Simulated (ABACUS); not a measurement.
Runs of ABACUS 3.10.1 on TiAu. It takes space group Pm-3m (No. 221, cubic). The conventional cell has a = 3.254 Å, b = 3.254 Å, c = 3.254 Å, α = 90.00°, β = 90.00°, γ = 90.00°. Around Au (site symmetry m-3m) lie 8 Ti at 2.82 Å. Around Ti (site symmetry m-3m) lie 8 Au at 2.82 Å. Measurements of this composition are mostly on another form, of space group No. 51.

```csv
task,potentials or basis,cell,cutoff (eV),SCF threshold on the density,eigensolver,gap on the mesh (eV),pressure (GPa),largest force (eV/Å)
single point,"PseudoDojo NC SR 0.4.1 PBE standard, plane waves","atoms moved at random, drawn with an rms of 0.05 Å",1143,1e-08,dav,none,1.2,0.16
single point,"PseudoDojo NC SR 0.4.1 PBE standard, plane waves",as given,1143,1e-08,dav,none,1.1,-
single point,"PseudoDojo NC SR 0.4.1 PBE standard, DZP LCAO (the cutoffs set its grid)","atoms moved at random, drawn with an rms of 0.05 Å",1361,1e-07,genelpa,none,1.8,0.17
single point,"PseudoDojo NC SR 0.4.1 PBE standard, DZP LCAO (the cutoffs set its grid)",as given,1361,1e-07,genelpa,none,(a),-
```

Alike in all rows: level PBE; no spin polarisation; k mesh 8 × 8 × 8; smearing fermi-dirac 0.05 eV.

Q: Estimate the missing entries.

A: (a) 1.6.

Caveats: the atomic orbitals were generated for these runs and aren't a published set (some runs); the basis of atomic orbitals isn't converged, which shifts pressures, moduli and gaps (some runs).

A k mesh can miss the band edges, and the runs leave out spin-orbit coupling on Au.

A gap of «none» marks a metal or a gap under the smearing width.

Run times: 4 timed runs behind this (PBE single point; inputs of 2 atoms) took 2.8 to 24 s of wall time each, on 4 MPI ranks of AMD EPYC 9R45 (Zen 5). Launch command: `OMP_NUM_THREADS=1 mpirun -np 4 abacus > log`. The hosts were shared with other jobs.
